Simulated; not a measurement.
# CsBrF6: the band gap up the ladder of functionals

An exercise on one series of results from a longer session: the logs are not shown, and one member is left open.

The runs shown are made with an electronic-structure code. PAW datasets, plane waves. Calculated at 0 K for a non-magnetic cell.

**Starting point**

The cell was relaxed beforehand with r2SCAN.

It is trigonal, R-3 (No. 148); a = 7.874 Å, c = 7.996 Å in the conventional setting, 17.89 Å³ an atom. Cs has 12 F at 3.13–3.27 Å; Br has 6 F at 1.88 Å; F has 1 Br at 1.88 Å.

Structure file:

```
Cs Br F
1.0
     3.93709    2.27308    2.66523
    -3.93709    2.27308    2.66523
     0.00000   -4.54616    2.66523
Cs Br F
1 1 6
Direct
  0.50000 0.50000 0.50000
  0.00000 0.00000 0.00000
  0.07620 0.81056 0.69959
  0.69959 0.07620 0.81056
  0.81056 0.69959 0.07620
  0.92380 0.18944 0.30041
  0.30041 0.92380 0.18944
  0.18944 0.30041 0.92380
```

The first run:

input.yaml reads:

```yaml
crystal:
  lattice:
    - [3.9370928131, 2.2730815954, 2.6652251124]
    - [-3.9370928131, 2.2730815954, 2.6652251124]
    - [0.0, -4.5461631909, 2.6652251124]
  atoms:
    - { symbol: Cs, position: [0.5, 0.5, 0.5] }
    - { symbol: Br, position: [0.0, 0.0, 0.0] }
    - { symbol: F, position: [0.076197627, 0.8105583304, 0.6995921448] }
    - { symbol: F, position: [0.6995921448, 0.076197627, 0.8105583304] }
    - { symbol: F, position: [0.8105583304, 0.6995921448, 0.076197627] }
    - { symbol: F, position: [0.923802373, 0.1894416696, 0.3004078552] }
    - { symbol: F, position: [0.3004078552, 0.923802373, 0.1894416696] }
    - { symbol: F, position: [0.1894416696, 0.3004078552, 0.923802373] }
kpoints:
  mp_grid: { grid: [6, 6, 6] }
  band_path:
    path:
      - [[0.0, 0.0, 0.0], [0.5, -1.190054616779e-16, 2.632492477459e-18], [0.5, -0.5, 0.5], [0.3957990601413, -0.6042009398587, 0.3957990601413]]
      - [[0.3957990601413, 0.3957990601413, 0.3957990601413], [0.0, 0.0, 0.0], [0.5, -0.5, 5.304138286505e-17]]
    npoints: 10
hamiltonian:
  xc: pbe
scf:
  occupations: { method: fermi_dirac, width: 0.02 }
  n_extra_bands: 6
output:
  forces: true
  stress: true
  eigenvalues: true
```

On the command line:

```sh
$ dft run input.yaml --threads 2 --pin off --max-ram 29491MiB --backend cpu --events-out ev --progress --plain --runs-dir out
```

Among the steps run: Band structure with PBE; r2SCAN at the same geometry; HSE06 at the same geometry; Single point with PBE+SOC; PBE0 at the same geometry.

One table of the session follows, with a row left open; its other results are not shown here.

| level | gap (eV) |
| --- | --- |
| PBE | 4.10 |
| r2SCAN | 4.33 |
| HSE06 | 5.26 |
| PBE+SOC | 3.88 |
| PBE0 | ? |

**Question.** Estimate the row for PBE0.

**Answer.** gap (eV): 6.02. In the column «gap (eV)» it is the highest.

Meshes: PBE 6×6×6, r2SCAN 6×6×6, HSE06 4×4×4, PBE+SOC 6×6×6, PBE0 4×4×4

In words: PBE+SOC gives the least gap, 3.88 eV, and PBE0 the largest, 6.02 eV. PBE reaches 78 % of the HSE06 value, and r2SCAN 82 %. PBE0 lies 0.76 eV above HSE06, which differs from it by screening the long-range exchange.

To keep in mind: Warnings in the runs' records: stress scf threshold loose, stress exchange threshold loose.

Cost: 5 timed runs behind this (inputs of 8 atoms) needed 6.8 to 47 s of wall time each (median 16 s), on 2 threads of AMD EPYC 7R13 (Zen 3), plus one NVIDIA H100 GPU for 3 of the runs. Of these: PBE band structure, 6.8 s on 2 threads; r2SCAN single point, 12 s on 2 threads; PBE0 single point, 39 s on one NVIDIA H100 GPU, with 2 threads; HSE06 single point, 47 s on one NVIDIA H100 GPU, with 2 threads. This isn't a like-for-like benchmark. The hosts were shared, and the program was a development build.
